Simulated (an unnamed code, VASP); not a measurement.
Li2HN in VASP and in the unnamed code

INCAR

```
ALGO     = Normal         # electronic algorithm
EDIFF    = 1E-8           # SCF threshold, eV
ENCUT    = 520            # plane-wave cutoff, eV
GGA      = PE             # functional
ISIF     = 2              # what is computed and relaxed
ISMEAR   = -1             # smearing method
LASPH    = True           # aspherical terms in the spheres
LCHARG   = False          # write CHGCAR
LEFG     = True         
LREAL    = Auto         
LWAVE    = False          # write WAVECAR
NBANDS   = 38             # bands
NELM     = 60             # most SCF steps
PREC     = Accurate       # precision mode
SIGMA    = 0.02           # smearing width, eV
```

The input KPOINTS:

```
k-points
0
Gamma
  4 8 6
```

POSCAR

```
Li2HN
1.0
    7.8392270000      0.0000000000      0.0000000000
    0.0000000000      3.6004920000      0.0000000000
    0.0000000000      0.0000000000      4.9174510000
Li H N
8 4 4
Direct
    0.6018170000      0.2500000000      0.0357370000
    0.1018170000      0.2500000000      0.4642630000
    0.3981830000      0.7500000000      0.9642630000
    0.8981830000      0.7500000000      0.5357370000
    0.7022750000      0.2500000000      0.5900060000
    0.2022750000      0.2500000000      0.9099940000
    0.2977250000      0.7500000000      0.4099940000
    0.7977250000      0.7500000000      0.0900060000
    0.9215380000      0.2500000000      0.1069190000
    0.4215380000      0.2500000000      0.3930810000
    0.0784620000      0.7500000000      0.8930810000
    0.5784620000      0.7500000000      0.6069190000
    0.8524960000      0.2500000000      0.2858320000
    0.3524960000      0.2500000000      0.2141680000
    0.1475040000      0.7500000000      0.7141680000
    0.6475040000      0.7500000000      0.7858320000
```

Input for the unnamed code:

```yaml
crystal:
  lattice:
    - [7.839227, 0.0, 0.0]
    - [0.0, 3.600492, 0.0]
    - [0.0, 0.0, 4.917451]
  atoms:
    - { symbol: Li, position: [0.601817, 0.25, 0.035737] }
    - { symbol: Li, position: [0.101817, 0.25, 0.464263] }
    - { symbol: Li, position: [0.398183, 0.75, 0.964263] }
    - { symbol: Li, position: [0.898183, 0.75, 0.535737] }
    - { symbol: Li, position: [0.702275, 0.25, 0.590006] }
    - { symbol: Li, position: [0.202275, 0.25, 0.909994] }
    - { symbol: Li, position: [0.297725, 0.75, 0.409994] }
    - { symbol: Li, position: [0.797725, 0.75, 0.090006] }
    - { symbol: H, position: [0.921538, 0.25, 0.106919] }
    - { symbol: H, position: [0.421538, 0.25, 0.393081] }
    - { symbol: H, position: [0.078462, 0.75, 0.893081] }
    - { symbol: H, position: [0.578462, 0.75, 0.606919] }
    - { symbol: "N", position: [0.852496, 0.25, 0.285832] }
    - { symbol: "N", position: [0.352496, 0.25, 0.214168] }
    - { symbol: "N", position: [0.147504, 0.75, 0.714168] }
    - { symbol: "N", position: [0.647504, 0.75, 0.785832] }
kpoints:
  mp_grid: { grid: [4, 8, 6] }
scf:
  occupations: { method: fermi_dirac, width: 0.02 }
hamiltonian:
  xc: pbe
  pseudopotentials: { kind: paw }
output:
  forces: true
  stress: true
  populations: true
  efg:
    quadrupole_moments_barn: { Li: -0.0401, H: 0.00285783, "N": 0.02044 }
    contact_densities: true
```

The cell comes from a database or a generator and needn't be the stable form of this composition.

Alike in both runs: task electric field gradients; functional PBE; k mesh 4 × 8 × 6; occupations fermi-dirac, width 0.02 eV; no spin polarisation.

|  | VASP | unnamed code |
| --- | --- | --- |
| version | VASP 6.6.1 | unnamed code |
| potentials or method | VASP PAW PBE potentials, release 64 (Li_sv, H, N) | plane-wave PAW, scalar-relativistic |
| plane-wave cutoff (eV) | 520 | 420 |
| valence electrons in the cell | 48 | 48 |

```tsv
	VASP	unnamed code	unnamed code less VASP
gap on the k mesh at the Fermi level (eV)	2.12	2.11	-0.005
rms of the force components (eV/Å)	0.087	0.080	-0.0071
Vzz of the field gradient on the site that differs most (V/Å²)	58.9	60.3	+1.37
```

Atom by atom the forces differ by 0.009 eV/Å (rms over components). The functional is the same, so the differences come from potentials, cutoffs and numerics.

 A k mesh can miss the band edges.

Run times:

- unnamed code: 14 s of wall time on 1 thread of an Intel Xeon 6975P-C (Granite Rapids), started by `dft run input.yaml --threads 1 --pin off --max-ram 2560MiB --backend cpu --events-out ev --progress --plain --runs-dir out`.

Each run was timed once on a host shared with other jobs, which can slow it. A time includes anything else that the run computed. The unnamed code was a development build. These times show the scale of the cost.
